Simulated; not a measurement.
Structure relaxation of PdAu3

Theory: DFT PBE, scalar-relativistic, plane waves, PAW. Cutoff 420 eV, Γ-centred k mesh, Gaussian smearing, no spin polarisation in the final step.

The start is a database structure of PdAu3, space group Pm-3m (No. 221).

```
CELL_PARAMETERS angstrom
4.07108 0.00000 0.00000
0.00000 4.07108 0.00000
0.00000 0.00000 4.07108
ATOMIC_POSITIONS crystal
Pd 0.00000 0.00000 0.00000
Au 0.00000 0.50000 0.50000
Au 0.50000 0.00000 0.50000
Au 0.50000 0.50000 0.00000
```

Steps on the 12×12×12 mesh (4 atoms). 4 of 5 steps are shown, and the free energy counts from the last. Trial steps that were taken back and renewals of the plane-wave basis can be among the rows.

```json
{"step": "1", "ΔF (meV/atom)": "3.7", "V (Å³/atom)": "16.87", "P (GPa)": "3.32"}
{"step": "2", "ΔF (meV/atom)": "11.0", "V (Å³/atom)": "17.90", "P (GPa)": "-4.94"}
{"step": "3", "ΔF (meV/atom)": "0.2", "V (Å³/atom)": "17.27", "P (GPa)": "-0.28"}
{"step": "5", "ΔF (meV/atom)": "0.0", "V (Å³/atom)": "17.24", "P (GPa)": "-0.02"}
```

A final relaxation ran on a 12×12×12 mesh. The relaxed crystal, Pm-3m (No. 221):

Space group Pm-3m (No. 221). a = 4.100 Å, b = 4.100 Å, c = 4.100 Å, α = 90.00°, β = 90.00°, γ = 90.00°
| atom | site | symmetry | x | y | z |
| --- | --- | --- | --- | --- | --- |
| Pd | 1a | m-3m | 0.0000 | 0.0000 | 0.0000 |
| Au | 3c | 4/mm.m | 0.0000 | 0.5000 | 0.5000 |

```yaml
Volume_per_atom: 17.24 Å³
Density: 16.80 g/cm³
Energy_over_the_elements: -0.08 eV/atom
Gap_on_the_12×12×12_mesh: 0 eV (a metal)
```

The zero of energy is the elements' standard structures at the same level; no fitted shifts are applied.

The final run used a 12×12×12 mesh on its 4-atom cell and 0.10 eV smearing. For metals, differences of a few meV/atom aren't resolved. Spin–orbit coupling is left out.

A structure relaxed within its symmetry needn't be a true minimum.

Cost: 2 runs of about 0.56 core-minutes in all, on Intel Xeon 6975P-C (Granite Rapids) (shared hosts).